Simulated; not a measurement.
YNi2B2C

**What was measured.** From “Electron-momentum dependence of electron-phonon coupling underlies dramatic phonon renormalization in YNi2B2C”, 2022, pmc:8752669, for a bulk crystal of YNi2B2C: lattice constant a 3.51 Å; lattice constant c 10.53 Å.

Computed with an electronic-structure code (plane waves, PAW, 420 eV cutoff): PBE, scalar-relativistic, collinear spin, 12×12×12 k-mesh, Gaussian smearing of 0.05 eV. The datasets are the program's generated set soft_2.

```xyz
6
Lattice="-1.7710 1.7710 5.2083 1.7710 -1.7710 5.2083 1.7710 1.7710 -5.2083" Properties=species:S:1:pos:R:3 pbc="T T T"
B     0.0000    0.0000    1.4959
B     0.0000    0.0000    8.9207
C     0.0000    0.0000    0.0000
Ni    0.0000    1.7710    2.6041
Ni    1.7710    0.0000    2.6041
Y     0.0000    0.0000    5.2083
```

The chain of runs began from a structure of the Materials Project database, expanded in volume; all values here are this work's own. Such entries can be computed or ordered models and not known phases.

Magnetic state: non-magnetic, site spin moments none.

The geometry was relaxed with PBE and stays fixed; the gap of the first row includes a band path, the others are on their meshes. A negative pressure means that the level wants a smaller cell.

```
                                                    level            k-mesh  gap (eV)  P (GPa)  rough cost (core-min)
                                                      PBE          12×12×12     metal      0.0                      –
                                                   PBEsol          12×12×12     metal     -5.7                      –
                                                   r²SCAN  12×12×12, 500 eV     metal     -2.7                      9
PBE with spin–orbit coupling, moments started along [001]          12×12×12     metal      0.0                      6
```

(1) And under LDA (12×12×12): gap, pressure?

Answer:

(1) Gap zero (metallic), pressure -10.9 GPa.

**Reading the ladder.**

To first order a pressure P at this geometry moves the equilibrium volume by ΔV/V ≈ P/B0, with B0 = 184 GPa from PBE's equation of state: r²SCAN −2.71/184.2 = −1.5 %, about 10.7 Å³/atom; PBEsol −5.73/184.2 = −3.1 %, about 10.6 Å³/atom; LDA −10.92/184.2 = −5.9 %, about 10.2 Å³/atom (from 10.89). These are estimates, not relaxations.

The pressures rise from LDA over PBEsol to PBE. The gradient terms favour an uneven density and so weaken the binding; PBEsol's are smaller than PBE's, and LDA has none.

**Against experiment.** A measured lattice constant a of YNi2B2C is 3.51 Å (quoted in “Electron-momentum dependence of electron-phonon coupling underlies dramatic phonon renormalization in YNi2B2C”, 2022, pmc:8752669); the calculated 3.542 Å misses it by +0.9 %. A measured lattice constant c of YNi2B2C is 10.53 Å (quoted in “Electron-momentum dependence of electron-phonon coupling underlies dramatic phonon renormalization in YNi2B2C”, 2022, pmc:8752669); the calculated 10.417 Å misses it by -1.1 %. The calculation is for a static lattice, without zero-point motion or thermal expansion.

Pressures are a third of the stress tensor's trace; costs are rough, on shared cores (Intel(R) Xeon(R) Platinum 8488C (Sapphire Rapids)).
